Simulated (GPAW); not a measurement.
MgTe:

```
Te Mg
1.0
     0.00000    3.23200    3.23200
     3.23200    0.00000    3.23200
     3.23200    3.23200    0.00000
Te Mg
1 1
Direct
  0.25000 0.25000 0.25000
  0.00000 0.00000 0.00000
```

The cell comes from a database or a generator and needn't be the stable form of this composition.

| Property | Result |
| --- | --- |
| Program | GPAW 26.7.0 |
| Task | relaxation of cell and atoms |
| Functional | RPBE |
| Dispersion | D4 |
| Potentials or basis | the program's PAW data sets (release 1.2.1) made for this functional |
| Cutoff | 800 eV |
| Basis | pw |
| k mesh | 7 × 7 × 7 |
| Occupations | fermi-dirac, width 0.05 eV |
| Spin | no spin polarisation |

At the start: pressure -0.9 GPa; volume 33.76 Å³/atom.

Problem. How do energy, volume and symmetry change on relaxing?

Solution. Over 3 steps the energy falls by 2.3 meV/atom and the volume is 32.91 Å³/atom (-2.5 %); space group F-43m (No. 216, to 0.05 Å).

Step by step:
| step | energy change (eV) | largest force (eV/Å) | pressure (GPa) | volume (Å³) |
| --- | --- | --- | --- | --- |
| 1 | 0.0000 | 0.0000 | -0.87 | 67.52 |
| 2 | -0.0013 | 0.0000 | -0.74 | 67.26 |
| 3 | -0.0047 | 0.0000 | 0.02 | 65.81 |

Final structure:
```
CELL_PARAMETERS angstrom
0.00001 3.20453 3.20453
3.20453 0.00001 3.20453
3.20453 3.20453 0.00001
ATOMIC_POSITIONS crystal
Te 0.25000 0.25000 0.25000
Mg 0.00000 0.00000 0.00000
```

Caveat: the real-space grid changes only in steps as the cell moves.

Run time: the RPBE+D4 cell relaxation behind this (2 atoms in its input) took 1.8 min (wall time) on one thread of Arm Neoverse V1. The host was shared, so the time is rough.
